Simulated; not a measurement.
MgBr2: computed properties

Computed with DFT PBEsol, scalar-relativistic, plane waves, PAW.

Cutoff 420 eV; k points 6×6×4 on the computed 3-atom cell (Γ-centred); Gaussian smearing, width 0.02 eV; no spin polarisation.

The structure is relaxed at this level of theory with its symmetry kept.

```cif
data_structure
_symmetry_space_group_name_H-M 'P-3m1'
_symmetry_Int_Tables_number 164
_cell_length_a 3.8193
_cell_length_b 3.8193
_cell_length_c 6.5968
_cell_angle_alpha 90.000
_cell_angle_beta 90.000
_cell_angle_gamma 120.000
_cell_volume 83.33
loop_
_atom_site_label
_atom_site_type_symbol
_atom_site_symmetry_multiplicity
_atom_site_Wyckoff_symbol
_atom_site_fract_x
_atom_site_fract_y
_atom_site_fract_z
_atom_site_occupancy
Mg1 Mg 1 a 0.00000 0.00000 0.00000 1
Br1 Br 2 d 0.33333 0.66667 0.22785 1
```

```
Space group                                                                                                                                 : P-3m1 (No. 164)
Volume per atom                                                                                                                             : 27.78 Å³
Formation energy from the elements' standard states (Br, Hg as crystals; uncorrected)                                                       : -1.508 eV/atom
Kohn–Sham band gap                                                                                                                          : 4.41 eV, direct at Γ
Löwdin character of the top 1 eV of the valence band                                                                                        : Br 4p 99 %
Löwdin character of the lowest 1 eV of the conduction band                                                                                  : Mg 3s 57 %, Br 4p 18 %, Br 4s 14 %, unprojected 11 %
Electron masses at the edge by Cartesian direction of the standard setting (m_e; degenerate bands sorted by energy; no spin-orbit coupling) : x: 0.27; y: 0.27; z: 0.35
Hole masses at the edge by Cartesian direction of the standard setting (m_e; degenerate bands sorted by energy; no spin-orbit coupling)     : x: 6.4, 0.34; y: 6.5, 0.34; z: 8.9, 8.9
Bader charges (e)                                                                                                                           : Mg (1 in the cell) 1.67, Br (2 in the cell) -0.83
```

Each cell of MgBr2 holds layers, and where no dispersion correction was added their binding is poorly described.

Run times: 10 of the runs behind this (inputs of 2 to 4 atoms) took 0.89 to 28 s of wall time each (median 11 s), on 1 to 4 threads of Arm Neoverse V1 or Intel Xeon Platinum 8375C (Ice Lake), where recorded. Of these: PBEsol fixed-volume relaxation (4 runs), 10 to 13 s each on one thread; PBEsol cell relaxation, 13 s on one thread; PBEsol single point, 28 s on one thread. Launch command of the longest: `dft run input.yaml --threads 1 --pin off --max-ram 2560MiB --backend cpu --events-out ev --progress --plain --runs-dir out`. The times give a sense of scale, and aren't a controlled comparison. Some hosts were shared with other jobs. The program was a development build.
